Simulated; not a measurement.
Electric field gradients in BaCeO₃

The cell is a COD entry whose atoms were relaxed with PBE, the cell held.

```xyz
10
Lattice="3.1309 1.8076 5.1000 -3.1309 1.8076 5.1000 0.0000 -3.6152 5.1000" Properties=species:S:1:pos:R:3 pbc="T T T"
Ba    0.0000    0.0000    3.8250
Ba    0.0000    0.0000   11.4750
Ce    0.0000    0.0000    0.0000
Ce    0.0000    0.0000    7.6500
O     0.4536    1.8076    8.9250
O    -1.7922   -0.5110    8.9250
O     1.3387   -1.2966    8.9250
O    -0.4536   -1.8076    6.3750
O     1.7922    0.5110    6.3750
O    -1.3387    1.2966    6.3750
```

Atom numbers follow the list; atoms alike are taken as one site, whose name carries the number of the first.

The numbers come from a DFT calculation (PBE, plane waves and PAW, scalar-relativistic, 420 eV cutoff, Γ-centred 4×4×4 k-points, Fermi–Dirac smearing 0.02 eV).

C_Q = eQV_zz/h, which is 24.18 MHz for Q = 1 b and V_zz = 10²¹ V/m²; η = (V_xx − V_yy)/V_zz. Directions are in the Cartesian axes of the cell vectors above, for the atom listed; none is given where the gradient is under 0.02 or η is above 0.95.

| site | first atom | first shell | V_zz (10²¹ V/m²) | η | direction of V_zz (x, y, z) |
| --- | --- | --- | --- | --- | --- |
| Ba | 1 | 3 O at 2.68 Å; also 6 O at 3.16 Å | 9.18 | 0.00 | 0.00 0.00 1.00 |
| Ce | 3 | 6 O at 2.26 Å | 3.99 | 0.00 | 0.00 0.00 1.00 |
| O | 5 | 2 Ce at 2.26 Å, angle 157°; also 3 Ba at 2.68–3.16 Å | 1.11 | 0.52 | 0.00 -0.62 0.78 |

An axis of threefold or higher order runs through Ba and Ce, so V_zz lies along it and η is zero.

Without spin–orbit coupling the gradients at and beside Ce can be off by some per cent, at some sites by more.

The relaxation (4 steps) took 41 s of wall time (41 s of CPU time) and 0.67 GiB at its peak, on 1 thread of Intel Xeon Platinum 8488C (Sapphire Rapids) (x86_64; 2 cores open to the job, memory cap 3.0 GiB, no GPU), a shared host with a load of 0.5 a core.
